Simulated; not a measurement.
The cell is an 18-atom cell of RbNbWO6 (Imma) from a materials database; cell and atoms were relaxed with r2SCAN. The symmetry is Imma (No. 74, orthorhombic); conventional cell a = 7.293 Å, b = 7.354 Å, c = 10.388 Å, 15.48 Å³ an atom. Around Rb lie 18 O at 3.14–3.77 Å; around Nb lie 6 O at 1.96–1.98 Å; around W lie 6 O at 1.90–1.92 Å; around O lie 2 W at 1.92 Å and 3 Rb at 3.38–3.73 Å; around O lie 2 Nb at 1.96 Å and 3 Rb at 3.14–3.72 Å; around O lie 1 W at 1.90 Å and 1 Nb at 1.98 Å and 3 Rb at 3.25–3.77 Å.

```cif
data_structure
_symmetry_space_group_name_H-M 'Imma'
_symmetry_Int_Tables_number 74
_cell_length_a 7.2930
_cell_length_b 7.3541
_cell_length_c 10.3877
_cell_angle_alpha 90.000
_cell_angle_beta 90.000
_cell_angle_gamma 90.000
_cell_volume 557.12
loop_
_atom_site_label
_atom_site_type_symbol
_atom_site_symmetry_multiplicity
_atom_site_Wyckoff_symbol
_atom_site_fract_x
_atom_site_fract_y
_atom_site_fract_z
_atom_site_occupancy
Rb1 Rb 4 e 0.00000 0.75000 0.86673 1
Nb1 Nb 4 b 0.50000 0.50000 0.00000 1
W1 W 4 d 0.75000 0.25000 0.75000 1
O1 O 4 e 0.00000 0.25000 0.80798 1
O2 O 4 e 0.50000 0.75000 0.93565 1
O3 O 16 j 0.69052 0.93238 0.12763 1
```

3 runs of the program on this cell differ in the functional (and in the settings that go with it). Levels are in eV from each run's valence top; v1 is the last filled band, c1 the first empty one.

Run A, mean stress -2.0 GPa (compression positive):
```tsv
point	v4	v3	v2	v1	c1	c2
Γ	-0.75	-0.54	-0.53	-0.42	4.09	4.15
X	-0.36	-0.23	-0.14	-0.05	4.34	4.50
F₂	-0.36	-0.31	-0.23	-0.07	4.29	4.40
```

Run B, mean stress -2.0 GPa (compression positive):
```tsv
point	v4	v3	v2	v1	c1	c2
Γ	-0.74	-0.53	-0.52	-0.41	4.84	4.90
X	-0.37	-0.23	-0.13	-0.05	5.09	5.26
F₂	-0.36	-0.31	-0.23	-0.06	5.04	5.15
```

Run C, mean stress +4.0 GPa (compression positive):
```tsv
point	v4	v3	v2	v1	c1	c2
Γ	-0.73	-0.51	-0.49	-0.34	2.84	2.88
X	-0.32	-0.19	-0.15	-0.04	3.08	3.21
F₂	-0.33	-0.27	-0.23	-0.06	3.01	3.09
```

Task: Match the runs to PBE, HSE06, PBE0.

Result: A is HSE06, B is PBE0, C is PBE. In order of the gap: PBE 2.84, HSE06 4.09, PBE0 4.84 eV.

Calculated for a static, non-magnetic cell.

No spin-orbit coupling is included; it can move band edges with weight on the heavy atoms by tenths of an eV.

The program warns that its thresholds are loose for a hybrid's stress.

Wall-clock times with 18 atoms in the input: PBE band structure, 11 s; r2SCAN relaxation, 14 s; PBE relaxation, 16 s; PBE0 single point, 2.1 min; HSE06 single point, 2.5 min. They ran on one NVIDIA H100 GPU, with 4 threads of AMD EPYC 7R13 (Zen 3). Each time covers all that its run computed. The hosts were shared with other jobs. The program was a development build.
